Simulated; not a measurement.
The cell comes from COD entry 1523972, which wasn't checked; take it as a given geometry.

A run on ScCu: DFT, PBE, all-electron LAPW, scalar-relativistic. The input:

```yaml
crystal:
  lattice:
    - [3.256, 0.0, 0.0]
    - [0.0, 3.256, 0.0]
    - [0.0, 0.0, 3.256]
  atoms:
    - { symbol: Sc, position: [0.5, 0.5, 0.5] }
    - { symbol: Cu, position: [0.0, 0.0, 0.0] }
kpoints:
  mp_grid: { grid: [13, 13, 13] }
scf:
  occupations: { method: fermi_dirac, width: 0.05 }
hamiltonian:
  xc: pbe
  pseudopotentials:
    kind: all_electron
    lapw: { basis_error: 0.001, muffin_tin_radii: { Sc: 1.579, Cu: 1.579 } }
output:
  forces: true
  stress: true
  eigenvalues: true
```

Can this result be used?

No. The program refused the input. The typed spheres overlap: twice 1.579 Å exceeds the shortest distance, 2.820 Å; smaller radii, or none typed, cure it. It says:
```
Error: `kind: all_electron` solves this crystal on LAPW (the input types lapw, or this build lists no dataset of some species for it), and no LAPW basis is found for it: the given muffin-tin radii of Sc and Cu, or the smallest supported ones, add up to 3.158 Å, and 2.820 Å are free between these atoms; give smaller radii, or leave one out; where each species has a listed dataset, leave lapw and dirac_shells out and run without spin–orbit coupling, or set another kind (and leave the keys of all_electron out)
```

The run behind this (2 atoms in its input) lasted 0.06 s of wall time on one thread (processor not recorded). The program was a development build.
